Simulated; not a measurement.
LuNiC2:

```
CELL_PARAMETERS angstrom
3.44770 0.00000 0.00000
0.00000 2.22836 2.95700
0.00000 -2.22836 2.95700
ATOMIC_POSITIONS crystal
Lu 0.00000 0.99823 0.99823
Ni 0.50000 0.38891 0.38891
C 0.50000 0.54479 0.85307
C 0.50000 0.85307 0.54479
```

The cell is a database's computed one.

Base run:

* Program: an electronic-structure code
* Functional: BLYP
* Potentials or basis: built-in PAW
* Cutoff: 420 eV (not typed: the program's choice for these potentials)
* k mesh: 8 × 8 × 8
* Occupations: fermi-dirac, width 0.05 eV
* Spin: collinear spin, ferromagnetic start
* Starting moments: [0.0, 1.0, 0.0, 0.0] μB

Its results: band gap on the k mesh none (metal or under the smearing width); pressure 11.0 GPa; net moment 0.00 μB per cell; largest force 0.274 eV/Å.

**Question.** The run is repeated on the same cell with these changes: functional from BLYP to PBE; occupations from fermi-dirac, width 0.05 eV to gaussian, width 0.012 eV. What comes out?

**Answer.** Band gap on the k mesh none (metal or under the smearing width); pressure 4.3 GPa; net moment 0.00 μB per cell; largest force 0.074 eV/Å.

Caveats: spin-orbit coupling is left out, which moves the levels of the heavy elements; the starting moments weren't kept; the PAW data sets come from PBE, with cores solved anew for the run's functional, which leaves a small shift of forces and pressure (some runs).

Wall times with 4 atoms in the input: PBE single point, 14 s; BLYP band structure, 25 s. They ran on 2 threads of Intel Xeon 6975P-C (Granite Rapids). Launch command: `dft run input.yaml --threads 2 --pin off --max-ram 5632MiB --backend cpu --events-out ev --progress --plain --runs-dir out`. The times give a sense of scale, and aren't a controlled comparison. The hosts were shared with other jobs. The program was a development build.
